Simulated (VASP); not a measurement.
The system is BPO4.

```
P O B
1.0
    -2.16600    2.16600    3.32000
     2.16600   -2.16600    3.32000
     2.16600    2.16600   -3.32000
P O B
1 4 1
Direct
  0.00000 0.00000 0.00000
  0.00700 0.60900 0.87800
  0.87100 0.99300 0.60200
  0.73100 0.12900 0.12200
  0.39100 0.26900 0.39800
  0.75000 0.25000 0.50000
```

* Program: VASP 6.6.1
* Task: relaxation of cell and atoms
* Functional: RPBE
* Potentials or basis: VASP PAW PBE potentials, release 64 (P, O, B)
* Cutoff: 600 eV
* k mesh: 9 × 9 × 9
* Occupations: fermi-dirac, width 0.05 eV
* Spin: no spin polarisation

At the start: pressure 11.0 GPa; volume 10.38 Å³/atom.

Q: Where does the relaxation end?

A: Over 19 steps the energy falls by 34.9 meV/atom and the volume is 11.36 Å³/atom (+9.4 %); space group I-4 (No. 82, to 0.05 Å).

The path:
| step | energy change (eV) | largest force (eV/Å) | pressure (GPa) | volume (Å³) |
| --- | --- | --- | --- | --- |
| 1 | 0.0000 | 1.5314 | 11.00 | 62.30 |
| 2 | 0.1404 | 2.2877 | -6.97 | 68.96 |
| 3 | -0.1711 | 0.4251 | 2.13 | 64.92 |
| 4 | -0.1712 | 0.3962 | 2.29 | 64.87 |
| 5 | -0.1668 | 0.6726 | -3.00 | 66.51 |
| 6 | -0.1812 | 0.2623 | -0.20 | 65.60 |
| 7 | -0.1900 | 0.1903 | 0.05 | 65.88 |
| 8 | -0.1978 | 0.1519 | 0.57 | 66.47 |
| 9 | -0.2010 | 0.2468 | 0.18 | 67.08 |
| 10 | -0.2011 | 0.2117 | 0.23 | 67.00 |
| 11 | -0.2039 | 0.1530 | -0.20 | 67.34 |
| 12 | -0.2064 | 0.0975 | -1.10 | 68.05 |
| 13 | -0.2087 | 0.0325 | -0.25 | 68.02 |
| 14 | -0.2089 | 0.0329 | 0.07 | 68.01 |
| 15 | -0.2091 | 0.0246 | 0.08 | 68.03 |
| 16 | -0.2092 | 0.0494 | 0.11 | 68.07 |
| 17 | -0.2093 | 0.0268 | 0.03 | 68.10 |
| 18 | -0.2094 | 0.0106 | -0.08 | 68.14 |
| 19 | -0.2094 | 0.0076 | -0.04 | 68.13 |

Final structure:
```
P O B
1.0
    -2.24602    2.24602    3.37648
     2.24602   -2.24602    3.37648
     2.24602    2.24602   -3.37648
P O B
1 4 1
Cartesian
  0.0000 0.0000 0.0000
  1.0875 2.8132 2.5207
  -0.5672 3.3335 0.8558
  -1.0875 1.6789 2.5207
  0.5672 1.1585 0.8558
  0.0000 2.2460 1.6882
```

Caveat: the PAW data sets were made with another functional, which shifts forces and pressure a little.

Time and hardware: the RPBE cell relaxation behind this (6 atoms in its input) took 13 min of wall time on one MPI rank of Intel Xeon 6975P-C (Granite Rapids). The command was `mpirun -np 1 vasp_std > vasp.out`. The host was shared, so the time is rough.
